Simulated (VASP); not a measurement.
## SnS: single point with PBE

Crystal: SnS.

```
Sn S
1.0
     0.00000    2.92226    2.92226
     2.92226    0.00000    2.92226
     2.92226    2.92226    0.00000
Sn S
1 1
Cartesian
  2.9223 2.9223 2.9223
  0.0000 0.0000 0.0000
```

Measurements of this composition are mostly on another form, of space group No. 62.

The cell isn't the ideal one: relaxed again under DFT PBE, scalar-relativistic, plane waves, PAW.

* Program: VASP 6.6.1
* Task: single point
* Functional: PBE
* Potentials or basis: VASP PAW PBE potentials, release 64 (Sn_d, S)
* Cutoff: 520 eV
* k mesh: 8 × 8 × 8
* Occupations: gaussian, width 0.02 eV
* Spin: no spin polarisation

* Pressure: -0.1 GPa
* Band gap on the k mesh: 0.52 eV, direct

Levels at points of the mesh, in eV from the valence-band top:
| k point | band 7 | band 8 | band 9 | band 10 | band 11 | band 12 | band 13 | band 14 |
| --- | --- | --- | --- | --- | --- | --- | --- | --- |
| (0.00, 0.00, 0.00) | -4.93 | -2.55 | -2.55 | -2.55 | 4.69 | 4.69 | 4.69 | 5.97 |
| (0.50, 0.00, 0.00) | -8.17 | -2.34 | -2.34 | 0.00 | 0.52 | 1.43 | 1.43 | 8.24 |
| (0.50, 0.50, 0.00) | -5.88 | -5.72 | -3.90 | -3.90 | 3.08 | 5.30 | 5.30 | 5.37 |

It took 7.5 s on 1 thread of Intel(R) Xeon(R) 6975P-C (Granite Rapids) (shared host), peak memory 0.18 GiB.

Caveat: spin-orbit coupling is left out, which moves the levels of the heavy elements. A k mesh can miss the band edges.
